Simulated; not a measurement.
A generator proposed this cell of ZnSe2.

```
Zn Se
1.0
     4.00511    0.00000    0.00000
     0.00000    4.19002    0.00000
     0.00000    0.00000    8.58196
Zn Se
2 4
Direct
  0.00000 0.50000 0.39117
  0.00000 0.50000 0.60883
  0.50000 0.50000 0.69439
  0.50000 0.50000 0.30561
  0.00000 0.71347 0.00000
  0.00000 0.28653 0.00000
```

The calculation used DFT PBE, scalar-relativistic, plane waves, PAW. Settings: cutoff 420 eV, Γ-centred mesh 4×4×2 on the computed 6-atom cell, Gaussian smearing of 0.10 eV; no spin polarisation.

Formation energies are uncorrected and refer to the elements' standard structures at the same level.

Q: What does a single point on this coarse mesh give?

A: The pressure is 36.0 GPa (the mean over three directions, positive in compression), the largest force is 17.88 eV/Å, and the energy is +1.56 eV/atom against the elements. The shortest distance is 1.79 Å, so close that the PAW spheres overlap strongly and these values are rough.

Q: Is it a good guess?

A: A poor one: relaxing gains about 1.4 eV/atom (the start's value is from the coarse mesh, so the gain is rough) in 24 ionic steps and ends at +0.13 eV/atom on the finer mesh. The symmetry stays Pmmm (No. 47). The volume per atom grows by 45.1 %, from 24.0 to 34.8 Å³. The shortest distance goes from 1.79 Å (Se–Se) to 2.18 Å (Se–Se). Conventional cell: a = 4.047 Å, b = 5.730 Å, c = 9.009 Å. Around Zn lie 2 Se at 2.38 Å and 1 Zn at 2.48 Å; around Se on a site of symmetry mm2 lie 2 Zn at 2.38 Å; Se on a site of symmetry m2m has 1 Se at 2.18 Å.

The last run used a 10×8×4 mesh (in the run's order of axes) for its 6-atom cell and Gaussian smearing of 0.10 eV. No dispersion correction is applied, so the spacing and binding between layers, chains or molecules are poorly described. The cell is a metal run without spin; a magnetic state may lie lower. The reference form of Se is held partly by dispersion forces, which this level lacks. The relaxation can't lower the symmetry of the start, and the grade says only how near the guess is to its own end. A structure relaxed within its symmetry needn't be a true minimum. Another cell of ZnSe2 relaxed alike, in Pa-3 (a Materials Project cell), lies 0.46 eV/atom lower, so this cell isn't the stable form at this level.

Wall times, where recorded: PBE single point (6 atoms), 4.8 s; PBE cell relaxation (3 runs, 6 to 12 atoms), 37 s to 3.1 min each. They ran on one thread of Intel Xeon 6975P-C (Granite Rapids). Launch command: `dft run input.yaml --threads 1 --pin off --max-ram 2560MiB --backend cpu --events-out ev --progress --plain --runs-dir out`. Each time covers all that its run computed. The hosts were shared, so the times are rough. The program was a development build.
